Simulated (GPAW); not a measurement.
# PrZn in GPAW: convergence with k mesh

Input of the first run (k mesh 2 × 2 × 2); the others differ in this setting and in those tied to it:

File run.py:

```python
from ase.dft.bandgap import bandgap
from ase.io import read, write
from ase.units import GPa
from gpaw import GPAW, PW

atoms = read('PrZn.xyz')
atoms.set_initial_magnetic_moments([2.0, 0.0])

calc = GPAW(mode=PW(800),
            xc='PBE',
            kpts={'size': (2, 2, 2), 'gamma': True},
            occupations={'name': 'fermi-dirac', 'width': 0.05},
            nbands=26,
            convergence={'density': 1e-05, 'energy': 1e-05},
            maxiter=100,
            txt='gpaw.txt')
atoms.calc = calc
energy = atoms.get_potential_energy()
forces = atoms.get_forces()
stress = atoms.get_stress()
calc.write('gs.gpw')
write('result.traj', atoms)
print(f'Energy: {energy:.6f} eV')
print('Forces (eV/A):')
print(forces.round(4))
print('Stress (GPa):', (stress / GPa).round(3))
print('Moments:', calc.get_magnetic_moments().round(3))
print('Fermi level:', round(calc.get_fermi_level(), 4), 'eV')
print(f'Gap: {bandgap(calc)[0]:.4f} eV, direct: {bandgap(calc, direct=True)[0]:.4f} eV')
```

The input PrZn.xyz:

```xyz
2
Lattice="3.6920000000 0.0000000000 0.0000000000 0.0000000000 3.6920000000 0.0000000000 0.0000000000 0.0000000000 3.6920000000" Properties=species:S:1:pos:R:3 pbc="T T T"
Pr     0.0000000000      0.0000000000      0.0000000000
Zn     1.8460000000      1.8460000000      1.8460000000
```

Potentials or basis: GPAW PAW data sets (gpaw-data 1.2.1), pw.

Launch:

```sh
$ OMP_NUM_THREADS=1 python run.py
```

Hardware: 1 thread of Arm Neoverse V1 (shared host).

Q: The values tried are 2 × 2 × 2, 3 × 3 × 3, 4 × 4 × 4, 5 × 5 × 5, 6 × 6 × 6, 7 × 7 × 7, 8 × 8 × 8, 10 × 10 × 10, loosest first. From which on does the largest site moment stay within 0.02 μB of the tightest run that finished?

A: From 8 × 8 × 8 on.

```
      k mesh  energy less the tightest run, at zero smearing (meV/atom)  pressure (GPa)  largest site moment (μB)  SCF cycles  CPU time (s)  peak memory (GiB)
   2 × 2 × 2                                                    -253.19           -2.58                      2.35          28            38               0.19
   3 × 3 × 3                                                     -90.46           -2.45                      2.11          19            26               0.19
   4 × 4 × 4                                                      -3.80           -1.48                      2.11          22            55               0.21
   5 × 5 × 5                                                       8.38           -1.15                      2.11          23            58               0.21
   6 × 6 × 6                                                      -1.90           -0.82                      2.15          22           100               0.24
   7 × 7 × 7                                                       4.80           -0.84                      2.10          22           100               0.24
   8 × 8 × 8                                                       4.99           -0.82                      2.13          22           160               0.28
10 × 10 × 10                                                       0.00           -0.93                      2.14          20           230               0.34
```

Not settled before the last step: the energy (to 1 meV/atom), the pressure (to 0.1 GPa). Meshes of other sizes hit other points, so gaps and Fermi surfaces needn't settle smoothly. The tightest run that finished is the yardstick and may itself not be fully converged.

Caveat, for the tightest run too: one-centre terms of the f shell are cut off; the magnetic or orbital state may not be the lowest; spin-orbit coupling is left out, which moves the levels of the heavy elements; without U or exact exchange the f levels are misplaced, which can close gaps and shift moments and volumes. The state reached can hang on the start; a lower one may exist.
